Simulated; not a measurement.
AlCu$_{3}$: zone-centre modes under pressure

AlCu$_{3}$, Fm-3m, a = 5.856 Å. The structure is a Materials Project entry; whether it is the stable form wasn't checked. The program: PBE, PAW, 420 eV, Γ-centred 12×12×12 mesh on 4 atoms, Fermi-Dirac smearing 0.15 eV; no spin polarisation. Cell and atoms are relaxed at each pressure with the symmetry kept; optical modes at Γ by linear response, in cm⁻¹, matched by rank (the highest 3 distinct ones).

| P (GPa) | V (Å³/atom) | ω1 | ω2 | ω3 |
| --- | --- | --- | --- | --- |
| 0 | 12.549 | 152.4 | 181.3 | 279.4 |
| 3 | 12.280 | 160.9 | 191.1 | 291.1 |
| 10 | 11.759 | ? | ? | ? |

Get each mode's Grüneisen parameter γ = −d ln ω/d ln V from the other rows and predict the missing frequencies.

ln(V/V0) = 0.0000, -0.0217, -0.0650; a line through ln(ω/ω0) of the 2 known rows gives ω1: γ = 2.501, predicted 179.3, computed 178.2; ω2: γ = 2.426, predicted 212.3, computed 210.9; ω3: γ = 1.890, predicted 315.9, computed 315.0. The worst miss is 0.6 %, or 5 % of the shift under pressure, so a constant γ serves at that level. In a metal these frequencies hang on the mesh and smearing.

Time and hardware: 3 timed runs behind this (PBE phonon) took 99 s to 2 min of wall time each, on one thread of Intel Xeon at 2.7 GHz. Launch command: `dft run input.yaml --threads 1 --pin off --max-ram 3072MiB --backend cpu --events-out ev --progress --plain --runs-dir out`. The hosts were shared, and the program was a development build.
